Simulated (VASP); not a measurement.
# AlP in VASP: a series of runs, part 3 of 3

VASP 6.6.1.

## Step 6: Single point, PBE

This run uses another cell than the first one, of 17.61 Å³/atom, 0.779 times its volume.

INCAR reads:

```
SYSTEM = AlP
PREC     = Accurate       ! precision mode
ENCUT    = 500            ! plane-wave cutoff, eV
EDIFF    = 1E-6           ! SCF threshold, eV
ISMEAR   = 0              ! smearing method
SIGMA    = 0.01           ! smearing width, eV
LREAL    = .False.        ! projectors in reciprocal space
LASPH    = .True.         ! aspherical terms in the spheres
NELM     = 120            ! most SCF steps
ALGO     = Normal         ! electronic algorithm
ISIF     = 2              ! what is computed and relaxed
LWAVE    = .False.        ! write WAVECAR
LCHARG   = .True.         ! write CHGCAR
GGA      = PE             ! functional
LELF     = .True.         ! ELF
LVHAR    = .True.       
NBANDS   = 11             ! bands
GGA_COMPAT= .False.
```

KPOINTS reads:

```
regular mesh
0
Gamma
  8 8 8
  0 0 0
```

POSCAR reads:

```
AlP
1.0
    0.0000000000      2.6016099456      2.6016099456
    2.6016099456      0.0000000000      2.6016099456
    2.6016099456      2.6016099456      0.0000000000
Al P
1 1
Direct
    0.0000000000      0.0000000000      0.0000000000
    0.7500000000      0.7500000000      0.7500000000
```

Potentials or basis: VASP PAW PBE potentials, release 64 (Al, P).

Run with:

```sh
cat potpaw_PBE.64/Al/POTCAR potpaw_PBE.64/P/POTCAR > POTCAR
mpirun -np 1 vasp_std > vasp.out
```

OUTCAR:

```text
SYSTEM = AlP
   PREC = Accurate
   ENCUT = 500
   EDIFF = 1E-6
   ISMEAR = 0
   LREAL = .False.
   LASPH = .True.
   NELM = 120
   ISIF = 2
   GGA = PE

 ion  position               nearest neighbor table
   1  0.000  0.000  0.000-   2 2.25   2 2.25   2 2.25   2 2.25
   2  0.750  0.750  0.750-   1 2.25   1 2.25   1 2.25   1 2.25

  LATTYP: Found a face centered cubic cell.
 ALAT       =     5.2032198912

  Lattice vectors:

 A1 = (   0.0000000000,   2.6016099456,   2.6016099456)
 A2 = (   2.6016099456,   0.0000000000,   2.6016099456)
 A3 = (   2.6016099456,   2.6016099456,   0.0000000000)

Analysis of symmetry for initial positions (statically):
=====================================================================
 Subroutine PRICEL returns:
 Original cell was already a primitive cell.

 Routine SETGRP: Setting up the symmetry group for a
 face centered cubic supercell.

 Subroutine GETGRP returns: Found 24 space group operations
 (whereof 24 operations were pure point group operations)
 out of a pool of 48 trial point group operations.

The static configuration has the point symmetry T_d .

Analysis of symmetry for dynamics (positions and initial velocities):
=====================================================================
 Subroutine PRICEL returns:
 Original cell was already a primitive cell.

 Routine SETGRP: Setting up the symmetry group for a
 face centered cubic supercell.

 Subroutine GETGRP returns: Found 24 space group operations
 (whereof 24 operations were pure point group operations)
 out of a pool of 48 trial point group operations.

The dynamic configuration has the point symmetry T_d .

 Subroutine INISYM returns: Found 24 space group operations
 (whereof 24 operations are pure point group operations),
 and found     1 'primitive' translations

----------------------------------------------------------------------------------------

                                     Primitive cell

  volume of cell :      35.2173

  direct lattice vectors                    reciprocal lattice vectors
     0.000000000  2.601609946  2.601609946    -0.192188687  0.192188687  0.192188687
     2.601609946  0.000000000  2.601609946     0.192188687 -0.192188687  0.192188687
     2.601609946  2.601609946  0.000000000     0.192188687  0.192188687 -0.192188687

  length of vectors
     3.679232069  3.679232069  3.679232069     0.332880571  0.332880571  0.332880571

  position of ions in fractional coordinates (direct lattice)
     0.000000000  0.000000000  0.000000000
     0.750000000  0.750000000  0.750000000

  ion indices of the primitive-cell ions
   primitive index   ion index
                 1           1
                 2           2

----------------------------------------------------------------------------------------

 KPOINTS: regular mesh

Automatic generation of k-mesh.
 Grid dimensions read from file:
 generate k-points for:    8    8    8

 Generating k-lattice:

  Cartesian coordinates                     Fractional coordinates (reciprocal lattice)
    -0.024023586  0.024023586  0.024023586     0.125000000  0.000000000  0.000000000
     0.024023586 -0.024023586  0.024023586     0.000000000  0.125000000  0.000000000
     0.024023586  0.024023586 -0.024023586     0.000000000  0.000000000  0.125000000

  Length of vectors
     0.041610071  0.041610071  0.041610071

  Shift w.r.t. Gamma in fractional coordinates (k-lattice)
     0.000000000  0.000000000  0.000000000

 Subroutine IBZKPT returns following result:
 ===========================================

 Found     29 irreducible k-points:

 Following reciprocal coordinates:
            Coordinates               Weight
  0.000000  0.000000  0.000000      1.000000
  0.125000  0.000000  0.000000      8.000000
  0.250000  0.000000  0.000000      8.000000
  0.375000  0.000000  0.000000      8.000000
  0.500000  0.000000  0.000000      4.000000
  0.125000  0.125000  0.000000      6.000000
[... 16 lines left out ...]
  0.500000  0.250000  0.125000     48.000000
 -0.375000  0.250000  0.125000     24.000000
 [... further k-points ...]
   k-points           NKPTS =     29   k-points in BZ     NKDIM =     29   number of bands    NBANDS=     11
   number of dos      NEDOS =    301   number of ions     NIONS =      2
   total plane-waves  NPLWV =  21952
   dimension x,y,z NGX =    28 NGY =   28 NGZ =   28
   dimension x,y,z NGXF=    56 NGYF=   56 NGZF=   56
   ions per type =               1   1
   NGX,Y,Z   is equivalent  to a cutoff of  12.65, 12.65, 12.65 a.u.
   NGXF,Y,Z  is equivalent  to a cutoff of  25.30, 25.30, 25.30 a.u.
 SYSTEM =  AlP
   PREC   = accura    normal or accurate (medium, high low for compatibility)
   ISTART =      0    job   : 0-new  1-cont  2-samecut
   ICHARG =      2    charge: 1-file 2-atom 10-const
   ISPIN  =      1    spin polarized calculation?
   LNONCOLLINEAR =      F non collinear calculations
   LSORBIT =      F    spin-orbit coupling
   LASPH  =      T    aspherical Exc in radial PAW
   ENCUT  =  500.0 eV  36.75 Ry    6.06 a.u.   6.71  6.71  6.71*2*pi/ulx,y,z
   NELM   =    120;   NELMIN=  2; NELMDL= -5     # of ELM steps
   EDIFF  = 0.1E-05   stopping-criterion for ELM
   LREAL  =      F    real-space projection
   EDIFFG = 0.1E-04   stopping-criterion for IOM
   NSW    =      0    number of steps for IOM
   IBRION =     -1    ionic relax: 0-MD 1-quasi-New 2-CG
   NFREE  =      0    steps in history (QN), initial steepest desc. (CG)
   ISIF   =      2    stress and relaxation
   ISYM   =      2    0-nonsym 1-usesym 2-fastsym
   POTIM  = 0.5000    time-step for ionic-motion
   TEBEG  =    0.0;   TEEND  =   0.0 temperature during run
   PSTRESS=    0.0 pullay stress
   NELECT =       8.0000    total number of electrons
   NUPDOWN=      -1.0000    fix difference up-down
   EMIN   =  10.00;   EMAX   =-10.00  energy-range for DOS
   EFERMI =   0.00;   METHOD = LEGACY
   ISMEAR =     0;   SIGMA  =   0.01  broadening in eV -4-tet -1-fermi 0-gaus
   EFERMI_NEDOS =   21; number of points for ismear=-14 and -15
   IALGO  =     38    algorithm
   IMIX   =      4    mixing-type and parameters
     AMIX     =   0.40;   BMIX     =  1.00
     AMIX_MAG =   1.60;   BMIX_MAG =  1.00
  volume/ion in A,a.u.               =      17.61       118.83
  Fermi-wavevector in a.u.,A,eV,Ry     =   0.998894  1.887636 13.575741  0.997789
  Thomas-Fermi vector in A             =   2.131148
   LORBIT       =      0    0 simple, 1 ext, 2 COOP (PROOUT), +10 PAW based schemes
   GGA     = PE    functional components
   LHFCALC =     F    Hartree Fock is set to
   AEXX    =    0.0000 exact exchange contribution
   IVDW    =     0    specifies the selected vdW correction
   LEPSILON=     F    determine dielectric tensor
   LRPA    =     F    only Hartree local field effects (RPA)
 non-spin polarized calculation
 Gauss-broadening in eV      SIGMA  =   0.01
  energy-cutoff  :      500.00
  volume of cell :       35.22
 maximum number of plane-waves:       911
   NGX = 13   NGY = 13   NGZ = 13

 number of electron       8.0000001 magnetization

 Free energy of the ion-electron system (eV)
  ---------------------------------------------------
  ext. energy  EPLUGINS =         0.00000000
  ---------------------------------------------------
  free energy    TOTEN  =       -10.02679346 eV

  energy without entropy =      -10.02679346  energy(sigma->0) =      -10.02679346

 E-fermi :   6.0610     XC(G=0):  -9.7827

 val. band max:        5.9983444778   @ k =   0.0000   0.0000   0.0000
 cond. band min:       7.2495977780   @ k =   0.5000   0.5000   0.0000
 fundamental gap:      1.2512533001
 Fermi energy:         6.0610181331

 k-point     1 :       0.0000    0.0000    0.0000
  band No.  band energies     occupation
      1      -6.4010      2.00000
      2       5.9983      2.00000
      3       5.9983      2.00000
      4       5.9983      2.00000
      5      10.5756      0.00000
      6      10.7527      0.00000
      7      10.7527      0.00000
      8      10.7527      0.00000
      9      14.9827      0.00000
     10      14.9827      0.00000
     11      17.3657      0.00000
[... 309 lines left out ...]
 k-point    24 :      -0.3750    0.2500    0.1250
  band No.  band energies     occupation
      1      -3.9551      2.00000
      2       0.2375      2.00000
      3       3.0637      2.00000
      4       4.2719      2.00000
      5      10.0090      0.00000
      6      10.7992      0.00000
      7      13.3162      0.00000
      8      14.2802      0.00000
      9      15.6896      0.00000
     10      18.1094      0.00000
     11      19.8261      0.00000

 [... further k-points ...]

------------------------ aborting loop because EDIFF is reached ----------------------------------------

  FORCE on cell =-STRESS in cart. coord.  units (eV):
  Direction    XX          YY          ZZ          XY          YZ          ZX
  --------------------------------------------------------------------------------------
  -------------------------------------------------------------------------------------
  Total        4.3626018      4.3626018      4.3626018      0.0000000      0.0000000     -0.0000000
  in kB      198.4721654    198.4721654    198.4721654      0.0000000      0.0000000     -0.0000000
  external PRESSURE =     198.4721654 kB  Pullay stress =       0.0000000 kB

 VOLUME and BASIS-vectors are now :
 -----------------------------------------------------------------------------
  energy-cutoff  :      500.00
  volume of cell :       35.22
      direct lattice vectors                 reciprocal lattice vectors
     0.000000000  2.601609946  2.601609946    -0.192188687  0.192188687  0.192188687
     2.601609946  0.000000000  2.601609946     0.192188687 -0.192188687  0.192188687
     2.601609946  2.601609946  0.000000000     0.192188687  0.192188687 -0.192188687

 POSITION                                       TOTAL-FORCE (eV/Angst)
 -----------------------------------------------------------------------------------
      0.00000      0.00000      0.00000        -0.000000     -0.000000     -0.000000
      3.90241      3.90241      3.90241         0.000000      0.000000      0.000000
 -----------------------------------------------------------------------------------
    total drift:                               -0.000000     -0.000000     -0.000000

  FREE ENERGIE OF THE ION-ELECTRON SYSTEM (eV)
  ---------------------------------------------------
  free  energy   TOTEN  =       -10.0267934595 eV

  energy  without entropy=      -10.0267934595  energy(sigma->0) =      -10.02679346
```

Run time: 4.8 s. Hardware: 1 thread of Intel Xeon 6975P-C (Granite Rapids), shared host; peak memory 0.15 GiB.

What came out:

* Free energy: -10.0268 eV
* Pressure: 19.8 GPa
* Band gap on the k mesh: 1.25 eV, indirect (least direct gap 3.66 eV)

A k mesh can miss the band edges. PBE gaps usually lie below the measured ones, often by a third to a half.

## Step 7: Overview

| cell | k mesh | smearing | gap on the mesh (eV) | pressure (GPa) |
| --- | --- | --- | --- | --- |
| a = 3.998 Å, angles 60.0°, 2 atoms | 8 × 8 × 8 | gaussian 0.02 eV | 1.77 | -5.6 |
| a = 3.894 Å, angles 60.0°, 2 atoms | 10 × 10 × 10 | gaussian 0.05 eV | 1.63 | 0.0 |
| a = 3.854 Å, angles 60.0°, 2 atoms | 8 × 8 × 8 | gaussian 0.02 eV | 1.44 | 2.7 |
| a = 5.507 Å, 8 atoms | 6 × 6 × 6 | gaussian 0.05 eV | 1.63 | -0.1 |
| a = 3.679 Å, angles 60.0°, 2 atoms | 8 × 8 × 8 | gaussian 0.01 eV | 1.25 | 19.8 |

Alike in all rows: task single point; level PBE; potentials or basis VASP PAW PBE potentials, release 64 (Al, P); no spin polarisation; cutoff (eV) 500.

Total energies depend on the potentials used, so only differences within one code and one set of settings carry meaning.

## Step 8: How close it comes

Step 3. Measured gap of AlP: 2.505 eV (indirect; 4.2 K; a printed reference work, data compilation). This calculation gives 1.63 eV (-0.88 eV). The value is that of PBE on a finite k mesh, which can miss the band edges, without temperature or zero-point motion. Semilocal functionals fall short of measured gaps as a rule.
